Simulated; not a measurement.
# ZrSnTe (P4/nmm): a series of runs, part 2 of 2

The steps go on from the part before.

**3. Band structure, LDA**

Contents of input.yaml:

```yaml
crystal:
  lattice:
    - [4.09707926, 0.0, 0.0]
    - [0.0, 4.09707926, 0.0]
    - [0.0, 0.0, 8.78583658]
  atoms:
    - { symbol: Te, position: [0.0, 0.5, 0.38058654] }
    - { symbol: Te, position: [0.5, 0.0, 0.61941346] }
    - { symbol: Sn, position: [0.5, 0.5, 0.0] }
    - { symbol: Sn, position: [0.0, 0.0, 0.0] }
    - { symbol: Zr, position: [0.0, 0.5, 0.73643463] }
    - { symbol: Zr, position: [0.5, 0.0, 0.26356537] }
kpoints:
  mp_grid: { grid: [7, 7, 3] }
  band_path:
    path:
      - [0.0, 0.0, 0.0]
      - [0.0, 0.5, 0.0]
      - [0.5, 0.5, 0.0]
      - [0.0, 0.0, 0.0]
      - [0.0, 0.0, 0.5]
      - [0.0, 0.5, 0.5]
      - [0.5, 0.5, 0.5]
      - [0.0, 0.0, 0.5]
    npoints: 8
scf:
  occupations: { method: fermi_dirac, width: 0.05 }
hamiltonian:
  xc: lda
  pseudopotentials: { kind: all_electron, lapw: { basis_error: 0.002 } }
output:
  forces: true
  stress: true
  eigenvalues: true
```

Potentials or basis: all-electron LAPW, scalar-relativistic.

Run with:

```bash
$ dft run input.yaml --threads 4 --pin off --max-ram 12288MiB --backend cpu --events-out ev --progress --plain --runs-dir out
```

What it wrote:

```text
[... 72 lines left out ...]
  k-point 19: bands = ["-296.6633", "-296.6633", "-296.6633", "-296.6633", "-296.6325", "-296.6325", "-154.4808", "-154.4808", "-154.4794", "-154.4794", "-154.4568", "-154.4568", "-154.4504", "-154.4504", "-154.4504", "-154.4504", "-143.6901", "-143.6901", "-113.2932", "-113.2931", "-93.9125", "-93.9125", "-93.9124", "-93.9124", "-93.8999", "-93.8999", "-69.2521", "-69.2513", "-69.2351", "-69.2343", "-69.1599", "-69.1598", "-34.0628", "-34.0628", "-21.5231", "-21.5226", "-21.5075", "-21.5067", "-21.5061", "-21.5060", "-21.4979", "-21.4975", "-21.4956", "-21.4955", "-12.1857", "-12.1853", "-12.1833", "-12.1829", "-12.0715", "-12.0710", "-5.9658", "-5.9331", "-5.7723", "-5.7635", "-5.7268", "-5.7060", "-5.5555", "-5.5461", "-5.4929", "-5.4685", "4.0463", "4.1497", "7.8948", "8.5592", "10.0385", "10.2785", "10.6801", "11.0256", "12.2287", "12.6563", "12.6677", "12.8948", "13.5538", "13.6513", "16.9337", "16.9978", "17.2150", "17.3214", "17.3377", "17.6564", "18.0127", "18.2790", "18.9313", "19.0499", "20.2335", "20.3279", "21.4024", "21.8366", "22.3934"]
```

bands.tsv:

```text
[... 71 lines left out ...]
```

It took 27 s on 4 threads of Arm Neoverse V2, shared host; peak memory 0.72 GiB.

What came out:

```yaml
Free_energy: -900999.7023 eV
Pressure: -5.2 GPa
Largest_force: 0.028 eV/Å
Band_gap_along_the_path: none (metal or under the smearing width)
```

Forces in eV/Å, atoms in the order of the input:
```
Te   0.000  0.000  0.028
Te   0.000  0.000 -0.028
Sn   0.000  0.000  0.000
Sn   0.000  0.000  0.000
Zr   0.000  0.000 -0.007
Zr   0.000  0.000  0.007
```

Levels at the corners of the path, in eV from the Fermi level:
```
point  band 71  band 72  band 73  band 74  band 75  band 76  band 77  band 78
    Γ    -1.83    -1.15    -1.15    -0.43    -0.01     0.14     0.57     0.65
    X    -1.45    -1.45    -0.60    -0.60     0.59     0.59     1.42     1.42
    M    -3.08    -3.08    -1.92    -1.92     1.70     1.70     1.70     1.70
    Γ    -1.83    -1.15    -1.15    -0.43    -0.01     0.14     0.57     0.65
    Z    -2.34    -2.01    -1.12    -1.12     0.37     0.51     0.57     0.65
    R    -1.35    -1.35    -0.32    -0.32     0.82     0.82     1.43     1.43
    A    -2.86    -2.86    -2.07    -2.07     1.18     1.18     1.70     1.70
    Z    -2.34    -2.01    -1.12    -1.12     0.37     0.51     0.57     0.65
```

Caveat: spin-orbit coupling is left out, which moves the levels of the heavy elements.

**4. Band structure, r2SCAN**

Edit input.yaml of step 3 so:

```diff
@@ -28,3 +28,3 @@
 hamiltonian:
-  xc: lda
+  xc: r2scan
   pseudopotentials: { kind: all_electron, lapw: { basis_error: 0.002 } }
```

Potentials or basis: all-electron LAPW, scalar-relativistic.

Run with:

```bash
$ dft run input.yaml --threads 4 --pin off --max-ram 12288MiB --backend cpu --events-out ev --progress --plain --runs-dir out
```

What it wrote:

```text
Warning: RAYON_NUM_THREADS=4 ignored (pool sized by the plan → 4); use --threads N
[... 74 lines left out ...]
  k-point 2: bands = ["-302.8642", "-302.8642", "-302.8642", "-302.8642", "-302.8311", "-302.8311", "-156.7235", "-156.7235", "-156.7231", "-156.7231", "-156.6976", "-156.6976", "-156.6976", "-156.6976", "-156.6932", "-156.6932", "-147.9937", "-147.9937", "-117.0279", "-117.0260", "-96.8822", "-96.8822", "-96.8821", "-96.8821", "-96.8679", "-96.8678", "-71.8154", "-71.8154", "-71.8002", "-71.8002", "-71.7205", "-71.7181", "-35.7109", "-35.7107", "-22.2597", "-22.2504", "-22.2434", "-22.2382", "-22.2346", "-22.2340", "-22.2329", "-22.2265", "-22.2248", "-22.2246", "-13.0611", "-13.0607", "-13.0493", "-13.0488", "-12.9925", "-12.9781", "-6.7048", "-6.4926", "-6.3502", "-6.2903", "-6.2893", "-6.1127", "-6.1114", "-6.0998", "-6.0467", "-5.9186", "2.5141", "4.1508", "4.9545", "10.6970", "11.0864", "11.2834", "12.4798", "12.6296", "13.3647", "13.4022", "14.1861", "14.2012", "14.7674", "15.3454", "16.3796", "16.4241", "16.5439", "16.8640", "16.9864", "17.5989", "18.8444", "18.9931", "19.2082", "20.1251", "20.6091", "20.8971", "21.8746", "22.2476", "22.2665"]
  k-point 19: bands = ["-302.8642", "-302.8642", "-302.8642", "-302.8642", "-302.8311", "-302.8311", "-156.7235", "-156.7235", "-156.7231", "-156.7231", "-156.6976", "-156.6976", "-156.6976", "-156.6976", "-156.6932", "-156.6932", "-147.9937", "-147.9937", "-117.0270", "-117.0269", "-96.8822", "-96.8822", "-96.8821", "-96.8821", "-96.8679", "-96.8679", "-71.8175", "-71.8167", "-71.7991", "-71.7982", "-71.7194", "-71.7192", "-35.7075", "-35.7075", "-22.2563", "-22.2557", "-22.2373", "-22.2364", "-22.2361", "-22.2360", "-22.2280", "-22.2276", "-22.2242", "-22.2240", "-13.0930", "-13.0926", "-13.0905", "-13.0901", "-12.9759", "-12.9754", "-6.5220", "-6.4879", "-6.3244", "-6.3149", "-6.2745", "-6.2526", "-6.0938", "-6.0838", "-6.0314", "-6.0061", "3.9567", "4.0691", "7.9157", "8.6463", "10.0512", "10.2940", "10.7022", "11.1102", "12.2820", "12.7354", "12.7382", "13.0104", "13.6885", "13.7779", "17.4762", "17.5482", "17.7407", "17.8490", "17.9516", "18.3158", "18.5239", "18.9110", "19.4902", "19.6128", "20.7643", "20.8363", "22.0206", "22.4763", "23.0875"]
```

It took 29 s on 4 threads of Arm Neoverse V2, shared host; peak memory 0.9 GiB.

Results:

| Quantity | Value |
| --- | --- |
| Free energy | -901934.3096 eV |
| Pressure | -0.1 GPa |
| Largest force | 0.032 eV/Å |
| Band gap along the path | none (metal or under the smearing width) |

Forces in eV/Å, atoms in the order of the input:
```
Te   0.000  0.000 -0.032
Te   0.000  0.000  0.032
Sn   0.000  0.000  0.000
Sn   0.000  0.000  0.000
Zr   0.000  0.000  0.005
Zr   0.000  0.000 -0.005
```

Levels at the corners of the path, in eV from the Fermi level:
```csv
point,band 70,band 71,band 72,band 73,band 74,band 75,band 76,band 77,band 78,band 79
Γ,-2.72,-1.86,-1.34,-1.34,-0.58,0.28,0.29,0.67,0.76,0.83
X,-2.83,-1.62,-1.62,-0.68,-0.68,0.69,0.69,1.65,1.65,1.99
M,-3.79,-3.38,-3.38,-2.11,-2.11,1.90,1.90,2.00,2.00,2.61
Γ,-2.72,-1.86,-1.34,-1.34,-0.58,0.28,0.29,0.67,0.76,0.83
Z,-2.59,-2.43,-2.04,-1.31,-1.31,0.68,0.68,0.70,0.75,1.10
R,-3.25,-1.47,-1.47,-0.40,-0.40,0.91,0.91,1.51,1.51,1.94
A,-3.21,-3.10,-3.10,-2.29,-2.29,1.40,1.40,1.90,1.90,2.18
Z,-2.59,-2.43,-2.04,-1.31,-1.31,0.68,0.68,0.70,0.75,1.10
```

Caveat: spin-orbit coupling is left out, which moves the levels of the heavy elements.

**5. Summary**

```csv
level,pressure (GPa),largest force (eV/Å)
PBEsol,-3.2,0.05
LDA,-5.2,0.03
r2SCAN,-0.1,0.03
```

Alike in all rows: task band structure; potentials or basis all-electron LAPW, scalar-relativistic; no spin polarisation; cell as given; k mesh 7 × 7 × 3; cutoff (eV) 218; smearing fermi-dirac 0.05 eV; basis error allowed 0.002 eV/atom.

The pressure there spans -5.2 GPa (LDA) to -0.1 GPa (r2SCAN); a positive pressure means that this level wants a larger cell, a negative one a smaller.

Caveats: spin-orbit coupling is left out, which moves the levels of the heavy elements.

Compare energies only between runs with the same functional and basis.
